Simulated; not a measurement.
Debugging a test of the smearing width of MgRh, space group Pm-3m (the DFT code, driven from Python).

The script, `run_smear.py`:
```python
"""Smearing width test for MgRh."""

import dft as az
from tabulate import tabulate


def main() -> None:
    cell = (
        az.Lattice.cubic(3.0992)
        .space_group(221)
        .atom("Mg", (0.0, 0.0, 0.0))
        .atom("Rh", (0.5, 0.5, 0.5))
    )

    job = (
        cell.calculation()
        .functional("lda")
        .pseudopotentials("paw")
        .basis(420)
        .kpoints(spacing=0.22)
        .scf(tolerance=1e-09)
    )

    rows = []
    for value in [0.25, 0.15, 0.1, 0.05, 0.025]:
        data = job.occupations("fermi_dirac", width=value).report
        rows.append((value, data["free_energy_ev"] / len(data["lattice"]["sites"]), data["n_iterations"], data["n_kpoints"]))

    print(tabulate(rows, headers=["width (eV)", "F/atom (eV)", "iterations", "k-points"], floatfmt=".4f", tablefmt="github"))

    # differences from the last row
    for row in rows[:-1]:
        shift = 1000 * (row[1] - rows[-1][1])
        print(f"{row[0]}: {shift:+.2f} meV/atom" + ("  (within 1 meV)" if abs(shift) < 1 else ""))


if __name__ == "__main__":
    main()
```

```console
$ python run_smear.py
Traceback (most recent call last):
  File "run_smear.py", line 38, in <module>
    main()
    ~~~~^^
  File "run_smear.py", line 26, in main
    data = job.occupations("fermi_dirac", width=value).report
           ^^^^^^^^^^^^^^^^^^^^^^^^^^^^^^^^^^^^^^^^^^^^^^^^^^
AttributeError: 'Calculation' object has no attribute 'report'
$ echo $?
1
```

What is wrong, and how is it mended?

The fault: the calculation is never run. The change:

```diff
--- before
+++ after
@@ -25,3 +25,3 @@
     for value in [0.25, 0.15, 0.1, 0.05, 0.025]:
-        data = job.occupations("fermi_dirac", width=value).report
+        data = job.occupations("fermi_dirac", width=value).run(threads=1).report
         rows.append((value, data["free_energy_ev"] / len(data["lattice"]["sites"]), data["n_iterations"], data["n_kpoints"]))
```

After the fix:

```console
$ python run_smear.py
|   width (eV) |   F/atom (eV) |   iterations |   k-points |
|--------------|---------------|--------------|------------|
|       0.2500 |    -4090.5973 |            7 |         56 |
|       0.1500 |    -4090.5503 |            7 |         56 |
|       0.1000 |    -4090.5352 |            7 |         56 |
|       0.0500 |    -4090.5262 |            6 |         56 |
|       0.0250 |    -4090.5242 |            7 |         56 |
0.25: -73.11 meV/atom
0.15: -26.11 meV/atom
0.1: -11.00 meV/atom
0.05: -1.97 meV/atom
```

What to keep in mind:
- No spin polarisation was allowed.
- For a metal this k-point mesh is coarse: on a finer one energies can move by several to tens of meV an atom and pressures by half a GPa or more, differences at one mesh by less.
- The smearing is wide enough that free energy and stress hold a thermal part of the electrons.
- The narrowest width needs the finest mesh, so the last row is no converged reference.
- The starting cell is as deposited in a crystallographic database; the results hold for this polymorph, which needn't be the stable one.
- It ran for 7 s on 1 thread of Arm Neoverse V2, with other jobs on the host, peak memory 0.34 GiB.
